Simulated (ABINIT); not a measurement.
# TiRh (Pm-3m) in ABINIT: band structure with PBEsol

Aim: the band structure of TiRh with PBEsol.

Program: ABINIT 10.8.3 (patched build). These are calculated values, not measurements. Logs are shortened: lines on timing, memory, paths and dates and some standing lists are left out, and cuts for length are marked. The log counts tension as positive stress, the text compression.

### Step 1. The crystal as given

It takes space group Pm-3m (No. 221, cubic). Conventional cell: a = 3.115 Å, b = 3.115 Å, c = 3.115 Å, α = 90.00°, β = 90.00°, γ = 90.00°. Around Rh (site symmetry m-3m) lie 8 Ti at 2.70 Å. Ti (site symmetry m-3m) has 8 Rh at 2.70 Å as nearest neighbours.

The cell comes from a database or a generator and needn't be the stable form of this composition.

### Step 2. Band structure, PBEsol

Input file run.abi:

```
# Datasets: ground state, then fixed potential
ndtset 2

# Pseudopotentials
pp_dirpath "./"
pseudos "Rh.upf, Ti.upf"

# Structure
acell 3*1.0 Angstrom
rprim
     3.1152020000     0.0000000000     0.0000000000
     0.0000000000     3.1152020000     0.0000000000
     0.0000000000     0.0000000000     3.1152020000
ntypat 2
znucl 45 22
natom 2
typat 1 2
xred
     0.0000000000     0.0000000000     0.0000000000
     0.5000000000     0.5000000000     0.5000000000

# Plane-wave basis
ecut 44.0

# Exchange and correlation
ixc -116133

# Bands and occupations
occopt 3
tsmear 0.05 eV

# SCF cycle
nstep 100

# Output
iomode 3
prtwf 0
prteig 0
prtebands 0
enunit 1
prtden1 1

# Dataset 1
kptopt1 1
ngkpt1 9 9 9
nshiftk1 1
shiftk1 0.0 0.0 0.0
nband1 19
tolvrs1 1.0e-10

# Dataset 2: bands along G-X-M-G-R-X
iscf2 -2
getden2 1
nband2 25
nbdbuf2 4
tolwfr2 1.0e-11
kptopt2 -5
ndivsm2 6
prteig2 1
kptbounds2
     0.0000000000     0.0000000000     0.0000000000
     0.0000000000     0.5000000000     0.0000000000
     0.5000000000     0.5000000000     0.0000000000
     0.0000000000     0.0000000000     0.0000000000
     0.5000000000     0.5000000000     0.5000000000
     0.0000000000     0.5000000000     0.0000000000
```

Potentials or basis: PseudoDojo NC SR PBEsol v0.4.1 standard.

Command:

```console
> abinit run.abi > log 2>&1
```

run.abo:

```text
.Version 10.8.3 of ABINIT
 DATASET    1 : space group Pm -3 m (#221); Bravais cP (primitive cubic)
================================================================================
 Values of the parameters that define the memory need for DATASET  1.
     intxc =       0    ionmov =       0      iscf =       7    lmnmax =       6
     lnmax =       6     mgfft =      36  mpssoang =       3    mqgrid =    3001
     natom =       2  nloc_mem =       1    nspden =       1   nspinor =       1
    nsppol =       1      nsym =      48    n1xccc =    2501    ntypat =       2
    occopt =       3   xclevel =       2
       mpw =        2867          nfft =       46656          nkpt =          35
================================================================================
================================================================================

 DATASET    2 : space group Pm -3 m (#221); Bravais cP (primitive cubic)
================================================================================
 Values of the parameters that define the memory need for DATASET  2.
     intxc =       0    ionmov =       0      iscf =      -2    lmnmax =       6
     lnmax =       6     mgfft =      36  mpssoang =       3    mqgrid =    3001
     natom =       2  nloc_mem =       1    nspden =       1   nspinor =       1
    nsppol =       1      nsym =      48    n1xccc =    2501    ntypat =       2
    occopt =       3   xclevel =       2
       mpw =        2871          nfft =       46656          nkpt =          39
================================================================================
================================================================================

--------------------------------------------------------------------------------
------------- Echo of variables that govern the present computation ------------
--------------------------------------------------------------------------------
 -outvars: echo values of preprocessed input variables --------
            acell      1.8897261259E+00  1.8897261259E+00  1.8897261259E+00 Bohr
              amu      1.02905500E+02  4.78800000E+01
             ecut      4.40000000E+01 Hartree
           enunit           1
           getden1          0
           getden2          1
             iscf1          7
             iscf2         -2
              ixc     -116133
           jdtset        1    2
           kptopt1          1
           kptopt2         -5
         kptrlatt        9    0    0      0    9    0      0    0    9
          kptrlen1     5.29819075E+01
          kptrlen2     3.00000000E+01
[... 634 lines left out ...]
entropy   :   0.00000000E+00
fermie    :   4.96847392E-01
cartesian_stress_tensor: null
pressure_GPa: null
xred      :
- [  0.0000E+00,   0.0000E+00,   0.0000E+00, Rh]
- [  5.0000E-01,   5.0000E-01,   5.0000E-01, Ti]
cartesian_forces: null
force_length_stats: {min: null, max: null, mean: null, }
...

 Integrated electronic density in atomic spheres:
 ------------------------------------------------
 Atom  Sphere_radius  Integrated_density
    1        2.00000         14.10378414
    2        2.00000          9.46302526
================================================================================

 ----iterations are completed or convergence reached----

 Mean square residual over all n,k,spin=   48.021E-13; max=  99.472E-13
 reduced coordinates (array xred) for    2 atoms
       0.000000000000      0.000000000000      0.000000000000
       0.500000000000      0.500000000000      0.500000000000

 cartesian coordinates (angstrom) at end:
    1      0.00000000000000     0.00000000000000     0.00000000000000
    2      1.55760100000000     1.55760100000000     1.55760100000000
 length scales=  1.889726125908  1.889726125908  1.889726125908 bohr
              =  1.000000000000  1.000000000000  1.000000000000 angstroms
 Eigenvalues (   eV  ) for nkpt=  39  k points:
 kpt#   1, nband= 25, wtk=  1.00000, kpt=  0.0000  0.0000  0.0000 (reduced coord)
 -65.33374  -43.85182  -33.21710  -33.21710  -33.21710  -20.10233  -20.10233  -20.10233
   5.97343    8.34684    8.34684   11.16619   11.16619   11.16619   14.27311   14.27311
  15.94596   15.94596   15.94596   21.97234   21.97234   21.97234   29.77545   29.80679
  31.16907
 kpt#   2, nband= 25, wtk=  1.00000, kpt=  0.0000  0.0833  0.0000 (reduced coord)
 -65.33337  -43.85083  -33.22225  -33.21646  -33.21646  -20.11643  -20.10198  -20.10198
   6.10863    8.40633    8.43586   11.14350   11.14350   11.20180   14.16970   14.31052
  15.73590   15.73590   15.88996   21.41642   22.34329   22.34329   29.72210   29.91646
  31.04677
 kpt#   3, nband= 25, wtk=  1.00000, kpt=  0.0000  0.1667  0.0000 (reduced coord)
 -65.33237  -43.84813  -33.23633  -33.21473  -33.21473  -20.15479  -20.10103  -20.10103
   6.50036    8.57943    8.68562   11.08370   11.08370   11.30324   13.87739   14.40585
  15.24140   15.24140   15.73307   20.13277   23.31781   23.31781   29.59413   29.87998
  30.77996
 kpt#   4, nband= 25, wtk=  1.00000, kpt=  0.0000  0.2500  0.0000 (reduced coord)
 -65.33100  -43.84445  -33.25549  -33.21237  -33.21237  -20.20684  -20.09972  -20.09972
[... 164 lines left out ...]
 -65.32671  -43.83107  -33.29429  -33.22030  -33.21886  -20.29769  -20.12229  -20.11685
   9.02024    9.41214    9.72452   10.36352   11.02663   11.50877   13.19564   13.61021
  13.86696   15.28630   15.35783   16.64613   26.20328   26.96674   27.11048   27.17410
  32.12843
 kpt#  38, nband= 25, wtk=  1.00000, kpt=  0.0625  0.5000  0.0625 (reduced coord)
 -65.32786  -43.83551  -33.29390  -33.21098  -33.21056  -20.30640  -20.10367  -20.10208
   8.79950    9.62658    9.72636   10.69710   11.10026   11.53992   12.64086   13.70660
  13.81182   14.41788   15.10777   16.55257   27.63144   28.21532   28.30556   28.43808
  30.95691
 kpt#  39, nband= 25, wtk=  1.00000, kpt=  0.0000  0.5000  0.0000 (reduced coord)
 -65.32826  -43.83708  -33.29366  -33.20763  -33.20763  -20.30972  -20.09713  -20.09713
   8.72404    9.59565    9.91945   10.87459   10.87459   11.81212   12.38600   13.78727
  13.78727   13.97844   15.00142   16.54166   29.02455   29.02455   29.05581   29.46864
  29.62906

== END DATASET(S) ==============================================================
================================================================================

 -outvars: echo values of variables after computation  --------
            acell      1.8897261259E+00  1.8897261259E+00  1.8897261259E+00 Bohr
           etotal1    -1.7656919488E+02
            fcart1    -0.0000000000E+00 -0.0000000000E+00 -0.0000000000E+00
                      -0.0000000000E+00 -0.0000000000E+00 -0.0000000000E+00
            rprim      3.1152020000E+00  0.0000000000E+00  0.0000000000E+00
                       0.0000000000E+00  3.1152020000E+00  0.0000000000E+00
                       0.0000000000E+00  0.0000000000E+00  3.1152020000E+00
           strten1     2.6949523389E-04  2.6949523389E-04  2.6949523389E-04
                       0.0000000000E+00  0.0000000000E+00  0.0000000000E+00
           xangst      0.0000000000E+00  0.0000000000E+00  0.0000000000E+00
                       1.5576010000E+00  1.5576010000E+00  1.5576010000E+00
             xred      0.0000000000E+00  0.0000000000E+00  0.0000000000E+00
                       5.0000000000E-01  5.0000000000E-01  5.0000000000E-01
 Calculation completed.
```

Run time: 2.1 min. Hardware: 1 thread of Arm Neoverse V1, shared host; peak memory 0.11 GiB.

What came out:

```yaml
Free_energy: -4804.6926 eV
Pressure: -7.9 GPa
Band_gap_on_the_k_mesh: none (metal or under the smearing width)
Valence_electrons_inside_the_program's_atomic_spheres: Rh 14.10; Ti 9.46
```

Levels at the corners of the path, in eV from the Fermi level:
| point | band 10 | band 11 | band 12 | band 13 | band 14 | band 15 | band 16 | band 17 | band 18 | band 19 |
| --- | --- | --- | --- | --- | --- | --- | --- | --- | --- | --- |
| Γ | -5.17 | -5.17 | -2.35 | -2.35 | -2.35 | 0.75 | 0.75 | 2.43 | 2.43 | 2.43 |
| X | -3.92 | -3.60 | -2.65 | -2.65 | -1.71 | -1.13 | 0.27 | 0.27 | 0.46 | 1.48 |
| M | -5.07 | -3.63 | -3.63 | -0.86 | -0.09 | 0.62 | 0.62 | 1.15 | 2.31 | 2.67 |
| Γ | -5.17 | -5.17 | -2.35 | -2.35 | -2.35 | 0.75 | 0.75 | 2.43 | 2.43 | 2.43 |
| R | -4.03 | -4.03 | -1.83 | -1.83 | -1.83 | -0.80 | -0.80 | 2.38 | 2.38 | 7.97 |
| X | -3.92 | -3.60 | -2.65 | -2.65 | -1.71 | -1.13 | 0.27 | 0.27 | 0.46 | 1.48 |
